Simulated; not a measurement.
## CuI (P6_3mc): volume and gaps against pressure

```yaml
crystal:
  lattice:
    - [4.12992, 0.00000, 0.00000]
    - [-2.06496, 3.57662, 0.00000]
    - [0.00000, 0.00000, 6.81401]
  atoms:
    - { symbol: Cu, position: [0.33333, 0.66667, 0.00649] }
    - { symbol: Cu, position: [0.66667, 0.33333, 0.50649] }
    - { symbol: I, position: [0.33333, 0.66667, 0.37851] }
    - { symbol: I, position: [0.66667, 0.33333, 0.87851] }
```

This is the zero-pressure cell under LDA. Cell and atoms are relaxed by PAW (default files of the program, cutoff 420 eV, stress met within about 0.05 GPa) at each pressure, in this structure whether or not another phase would take over; P is the pressure reached, less that of this cell (which was relaxed on a denser, smeared mesh). Levels come from LDA, all-electron LAPW, scalar-relativistic; k mesh 6×6×4, fixed occupations, basis error target 0.5 meV/atom. Conduction levels are in eV over the valence top (at Γ), at fixed fractional wave vectors.

```csv
P (GPa),V/V₀,c/a,Γ,L (oblique),A ∥ z,M ⊥ z
-2.00,1.0405,1.6451,1.151,2.408,2.315,2.543
0.00,1.0000,1.6499,1.268,2.385,2.391,2.504
2.00,0.9682,1.6518,1.371,2.364,2.447,2.464
4.00,?,?,?,?,?,?
6.99,0.9078,1.6604,1.582,2.302,2.565,2.379
9.99,0.8800,1.6667,1.684,2.261,2.627,2.337
14.98,0.8422,1.6779,1.826,2.191,2.721,2.275
```

Q: Fit the third-order Birch-Murnaghan equation to the rows shown.

A: With f = [(V₀/V)^(2/3) − 1]/2, the normalised pressure F = P/[3f(1 + 2f)^(5/2)] is 54.7 GPa at f = -0.0130, 57.9 GPa at f = 0.0109, 59.6 GPa at f = 0.0333, 60.5 GPa at f = 0.0445, 61.8 GPa at f = 0.0607. The line F = B₀[1 + (3/2)(B′ − 4)f] gives B₀ = 56.4 GPa and B′ = 5.1.

Q: What are the volume deformation potentials and pressure coefficients of these levels at zero pressure?

A: 

```
      level  dE/dlnV (eV)  dE/dP = −(dE/dlnV)/B₀ (meV/GPa)  mean slope up to 2.0 GPa (meV/GPa)
          Γ         -3.08                             54.7                                51.4
L (oblique)          0.62                            -11.0                               -10.2
      A ∥ z         -1.82                             32.3                                28.0
      M ⊥ z          1.12                            -19.8                               -20.4
```

dE/dlnV is the slope of a cubic fit in ln V at V₀. The last column is read from two rows and shows how the slope bends with pressure.

Q: What belongs in the row at 4.00 GPa?

A: The fits give V/V₀ = 0.9411 and Γ = 1.463 eV. Computed: V/V₀ = 0.9413, c/a = 1.6551, Γ = 1.462, L (oblique) = 2.340, A ∥ z = 2.498, M ⊥ z = 2.428.

Keep in mind: no other phase was computed; many crystals of this kind change structure within this range, and rows or crossings beyond such a change describe a metastable lattice; no spin-orbit coupling on heavy atoms; the frozen-core PAW files of the relaxations were fitted under PBE, their cores solved anew for this functional; semilocal gaps are low, and the spacing of valleys can be off by tenths of an eV; levels are read at fixed fractional k, so an edge that moves off these points is missed.

Time and hardware: 14 timed runs behind this (inputs of 4 atoms) took 28 s to 1.9 min of wall time each (median 72 s), on one thread of Arm Neoverse V2 or Intel Xeon Platinum 8375C (Ice Lake). Launch command: `dft run input.yaml --threads 1 --pin off --max-ram 3072MiB --backend cpu --events-out ev --progress --plain --runs-dir out`. The hosts were shared, and the program was a development build.
